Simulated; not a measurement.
The system is Mo2C.

```
CELL_PARAMETERS angstrom
3.05605 0.00000 0.00000
-1.52802 2.64662 0.00000
0.00000 0.00000 4.63896
ATOMIC_POSITIONS crystal
Mo 0.66667 0.33333 0.75023
Mo 0.33333 0.66667 0.24977
C 0.00000 0.00000 0.50000
```

The cell comes from a database or a generator and needn't be the stable form of this composition.

A run of the program on this cell left the log below. Logs are shortened: lines on timing, memory, paths and dates and some standing lists are left out, and cuts for length are marked.

```text
Warning: RAYON_NUM_THREADS=2 ignored (pool sized by the plan → 2); use --threads N
Engine: dft, x86_64-unknown-linux-gnu
Pseudopotentials: kind: paw
Pseudopotential: Mo, paw, valence charge 14, recommended cutoff 420 eV (normal), Mo.paw
Pseudopotential: C, paw, valence charge 4, recommended cutoff 420 eV (normal), C.paw
Functional definition: RPBE
  parameter kappa = 0.804
  parameter beta = 0.06672455060314922
  exchange = rpbe_x(kappa = kappa, mu = beta*pi^2/3)
  correlation = pbe_c(beta = beta)
Crystal: 3 atoms, lattice volume = 37.521 Å³
Basis set: ecut = 420 eV, 735 PW (Γ), exchange–correlation on 48×48×64 points (8 copies of the dense FFT grid, shifted against one another)
Bands: 20, of which v1, the nominal top of the filled ones, is band 16 counted from 1 (15 counted from 0)
Symmetry: 12 space group operations
Space group: P-3m1 (ITA 164), of the structure as read, at distance tolerance 3.3e-5 Å
k-points: 72 of 600
Non-local potential: Mo, projectors of the file, l = 0: 3, l = 1: 2, l = 2: 2, l = 3: 1
Non-local potential: C, projectors of the file, l = 0: 2, l = 1: 2, l = 2: 1
PAW form: soft (Blöchl's): semilocal exchange-correlation on the pseudo side does not see the compensation charge
PAW frozen core: Mo, regenerated for the run's functional, and the local potential with it (the file was generated under x = pbe(κ = 0.804, μ = 0.2195149727645171), c = pbe(β = 0.06672455060314922))
PAW frozen core: C, regenerated for the run's functional, and the local potential with it (the file was generated under x = pbe(κ = 0.804, μ = 0.2195149727645171), c = pbe(β = 0.06672455060314922))
PAW one-centre angular grid: Mo, 590 points (default); XC on 64 Gauss nodes
PAW one-centre angular grid: C, 110 points (default); XC on 64 Gauss nodes
Initial density: superposition of atomic densities (neutral atoms: chi_scale 0, normalization atom), corrected by the library's trained network
Initial wavefunctions: pseudopotential atomic-orbital guess
Functional: x = rpbe, c = pbe(β = 0.06672455060314922)
SCF iter   1: F=—  HF=-10178.452661 eV  |F-HF|=—  |Δ(HF+E_count)|=         —  Δρ=7.52e-3  dr2=1.72e-2  ethr=1.77e-3  ⟨swp⟩=5.7  Hψ=6633  notcnv=0
preconditioner: auto → none  [metal: Δε(μ)=0.041 eV  Ē_g=6.329 eV  σ=0.050 eV  W_gap=0.20  n_scr=8 (ndim 8)  ℏωp=24.2 eV  f_vac=0.000  D(μ)=2.02/eV (n_scr^D=22)  sad-step TF]
SCF iter   2: F=—  HF=-10178.450751 eV  |F-HF|=—  |Δ(HF+E_count)|=   1.91e-3  Δρ=4.02e-3  dr2=4.64e-3  ethr=5.36e-5  ⟨swp⟩=1.1  Hψ=2030  notcnv=0
SCF iter   3: F=—  HF=-10178.450287 eV  |F-HF|=—  |Δ(HF+E_count)|=   4.64e-4  Δρ=3.44e-4  dr2=6.22e-5  ethr=1.45e-5  ⟨swp⟩=2.0  Hψ=1869  notcnv=0
[... 82 lines left out ...]
  E_kinetic    = 969.256920
  E_local      = -1767.853155  (includes V_loc(G=0)·N_el)
  E_nonlocal   = 308.329234
  E_hartree    = 586.991775
  E_xc         = -415.790727
  E_vxc        = -518.031218  (∫ρ·V_xc dr)
  E_paw        = -6515.355252  (= ΣΔE_a)
  E_vpaw       = -290.929112  (= ΣTr[D̂ρ^β])
  E_aug_tail   = 0.000083  (compensation charges beyond the density's cutoff)
  E_ewald      = -3343.830466
  E_core_change = -0.196980  (= ΣΔE_core)
  E_smearing   = -0.015470  (= −TS)
  E_closure    = 0.000000  (closes the sum)
  Σ components = -10178.464037   (vs F -10178.464037, Δ=0.00e0)
--- Forces (eV/Å), atoms counted from 1 ---
  atom   1  Mo     0.00000000     0.00000000    -0.00005519
  atom   2  Mo     0.00000000    -0.00000000     0.00005519
  atom   3  C      0.00000000     0.00000000     0.00000000
  max |Σ_I F_I| component: 1.85e-17 eV/Å
--- Stress (GPa, compression-positive) ---
        0.028890      -0.000000       0.000000
        0.000000       0.028890      -0.000000
        0.000000      -0.000000       0.024501
  P = ⅓ Tr σ = 0.0274 GPa (0.274 kbar)
--- Band table (eV; the first three rows and the last of 72) ---
  k-point 0: bands = ["-42.1114", "-41.9642", "-16.6250", "-15.9588", "-15.9588", "-15.8260", "-15.8260", "-15.6900", "6.4613", "12.3950", "14.5967", "14.5967", "16.9443", "18.1859", "18.2800", "18.2800", "18.5079", "18.5079", "20.0358", "20.0358"]
  k-point 1: bands = ["-42.1018", "-41.9741", "-16.5666", "-15.9500", "-15.9500", "-15.8350", "-15.8350", "-15.7550", "6.5501", "12.3319", "14.5183", "14.5183", "16.9137", "17.9542", "18.0282", "18.0282", "18.8161", "18.8161", "20.3509", "20.3509"]
  k-point 2: bands = ["-42.0754", "-42.0010", "-16.4065", "-15.9282", "-15.9258", "-15.9258", "-15.8594", "-15.8594", "6.7382", "12.1804", "14.3807", "14.3807", "16.8801", "17.6096", "17.6578", "17.6578", "19.5773", "19.5773", "20.7541", "20.7541"]
  k-point 71: bands = ["-41.9729", "-41.9713", "-16.4664", "-16.4530", "-16.2787", "-16.2199", "-15.8552", "-15.8519", "7.6514", "13.1642", "13.3386", "14.4923", "17.0628", "17.3291", "17.3699", "18.8058", "19.7342", "20.4998", "22.2391", "22.7051"]
--- Relaxed structure (5 steps of the walk, 4 accepted, 1 SCFs on fresh bases) ---
  F+E_penalty+E_count = -10178.46403745 eV   max|allowed force component| = 5.519e-5 eV/Å   (the final SCF, on the basis selected at the relaxed cell)
  cell:  # Å, volume = 38.2443 Å³
    - [3.0669795338142234, 0.0, 0.0]
    - [-1.5334897669071117, 2.656082189170072, 8.120317210268242e-34]
    - [0.0, 1.423319118210848e-33, 4.694775465304962]
  atoms:
    - { symbol: Mo, position: [0.6666666666666666, 0.3333333333333333, 0.7498179418096396] }
    - { symbol: Mo, position: [0.3333333333333333, 0.6666666666666666, 0.25018205819036043] }
    - { symbol: C, position: [1.6098437755929972e-35, 1.8192377094734458e-35, 0.5] }
```

Problem. What input gives this log?

Solution. Relaxation of cell and atoms with RPBE, no spin polarisation. The files as run (others can give the same):

input.yaml
```yaml
crystal:
  lattice:
    - [3.0560497016, 0.0, 0.0]
    - [-1.5280248508, 2.6466166768, 0.0]
    - [0.0, 0.0, 4.63895685]
  atoms:
    - { symbol: Mo, position: [0.6666666667, 0.3333333333, 0.75023157] }
    - { symbol: Mo, position: [0.3333333333, 0.6666666667, 0.24976843] }
    - { symbol: C, position: [0.0, 0.0, 0.5] }
hamiltonian:
  xc: rpbe
  pseudopotentials: { kind: paw }
kpoints:
  mp_grid: { grid: [10, 10, 6] }
scf:
  occupations: { method: fermi_dirac, width: 0.05 }
output:
  forces: true
  stress: true
  eigenvalues: true
  write_density: true
  write_potential: true
  elf: true
  volumetric_format: npy
relax:
  f_tol: 0.01
  max_steps: 40
  cell: { stress_tol: 0.05 }
```

Potentials or basis: built-in PAW.
Launch:
```bash
$ dft run input.yaml --threads 2 --pin off --max-ram 5632MiB --backend cpu --events-out ev --progress --plain --runs-dir out
```

Caveat: the plane-wave basis is chosen anew once the cell has moved, so the energies of steps on either side of that aren't comparable; the PAW data sets come from PBE, with cores solved anew for the run's functional, which leaves a small shift of forces and pressure.

Time and hardware: the RPBE cell relaxation behind this (3 atoms in its input) took 5.2 s of wall time on 2 threads of Intel Xeon 6975P-C (Granite Rapids), with a peak memory of 0.43 GiB. The host was shared with other jobs. The program was a development build.
